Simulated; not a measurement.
MnI2:

```xyz
3
Lattice="4.1600 0.0000 0.0000 -2.0800 3.6027 0.0000 0.0000 0.0000 6.8200" Properties=species:S:1:pos:R:3 pbc="T T T"
I     2.0800    1.2009    5.1150
I     0.0000    2.4018    1.7050
Mn    0.0000    0.0000    0.0000
```

Base run:

- Program: an electronic-structure code
- Functional: LDA
- Potentials or basis: all-electron LAPW, scalar-relativistic
- Cutoff: 190 eV (chosen from the basis error)
- Basis error allowed: 0.002 eV/atom
- k mesh: 7 × 7 × 4
- Occupations: fermi-dirac, width 0.05 eV
- Spin: collinear spin, ferromagnetic start
- Starting moments: [0.0, 0.0, 4.0] μB

Its results: band gap on the k mesh 0.89 eV, indirect (least direct gap 1.03 eV); pressure -4.0 GPa; net moment 5.00 μB per cell; site moments I +0.13; Mn +4.53 μB; largest force 0.657 eV/Å.

Question: After a change of settings the same cell gave: band gap on the k mesh 1.12 eV, indirect (least direct gap 1.26 eV); pressure -2.5 GPa; net moment 5.00 μB per cell; site moments I +0.12; Mn +4.57 μB; largest force 0.532 eV/Å. Which change was it?
A. functional from LDA to r2SCAN
B. functional from LDA to PBE
C. functional from LDA to PBEsol

Answer: C.

PBEsol binds less tightly than LDA, so the same cell stands under more pressure.

Caveats: spin-orbit coupling is left out, which moves the levels of the heavy elements; the cell's inner coordinates are idealised or old, which leaves forces on the atoms; this functional lacks dispersion, which binds the layers, so the pressure and a relaxed spacing across them are unreliable (some runs).

Wall time of the runs with 3 atoms in the input: LDA band structure, 20 s; PBE band structure, 21 s; PBEsol band structure, 22 s; r2SCAN band structure, 29 s. They ran on 4 threads of Arm Neoverse V1. Launch command: `dft run input.yaml --threads 4 --pin off --max-ram 12288MiB --backend cpu --events-out ev --progress --plain --runs-dir out`. This isn't a like-for-like benchmark. The hosts were shared, so the times are rough. The program was a development build.
